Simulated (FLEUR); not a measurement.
# ScF3 under changes of volume

One of the cells (16.150 Å³/atom); the others are scaled copies at fixed shape and fractional positions:

```
CELL_PARAMETERS angstrom
4.01245 0.00000 0.00000
0.00000 4.01245 0.00000
0.00000 0.00000 4.01245
ATOMIC_POSITIONS crystal
Sc 0.00000 0.00000 0.00000
F 0.00000 0.00000 0.50000
F 0.00000 0.50000 0.00000
F 0.50000 0.00000 0.00000
```

* Program: FLEUR MaX-R8.1 (patched build s14)
* Functional: PBE
* Potentials or basis: all-electron
* Basis: FLAPW
* Kmax: 5 1/bohr
* k mesh: 7 × 7 × 7
* Occupations: fermi-dirac, width 0.05 eV
* Spin: no spin polarisation

| volume (Å³/atom) | energy over the lowest point (meV/atom) | gap on the mesh (eV) |
| --- | --- | --- |
| 15.181 | 50.31 | 6.70 |
| 15.504 | ? | ? |
| 16.150 | 6.85 | 6.37 |
| 16.796 | 0.00 | 6.16 |
| 17.119 | 1.78 | 6.06 |

Task: What does the run at 15.504 Å³/atom give?

Result: Energy over the lowest point 30.83 meV/atom; gap on the mesh 6.59 eV.

Worked out: A Birch-Murnaghan fit of order 2 (a polynomial in V^(-2/3)) to the other rows has its minimum at 16.78 Å³/atom with B0 = V·E''(V) = 90 GPa. It gives 30.85 meV/atom at 15.504 Å³/atom, against the run's 30.83. A straight line through the other rows of the gap, of slope -5.33 eV per unit of ln V, gives 6.59 eV, against the run's 6.59.

Energies are extrapolated to zero smearing.

Caveats: an odd mesh through Γ misses points on the zone boundary, where band edges often lie.

Time and hardware: 5 timed runs behind this (PBE equation of state; inputs of 4 atoms) needed 86 to 91 s of wall time each (median 89 s), on one thread of Intel Xeon 6975P-C (Granite Rapids). Launch command: `inpgen -f crystal.txt -profile precise; fleur`. The hosts were shared with other jobs, which can slow a run.
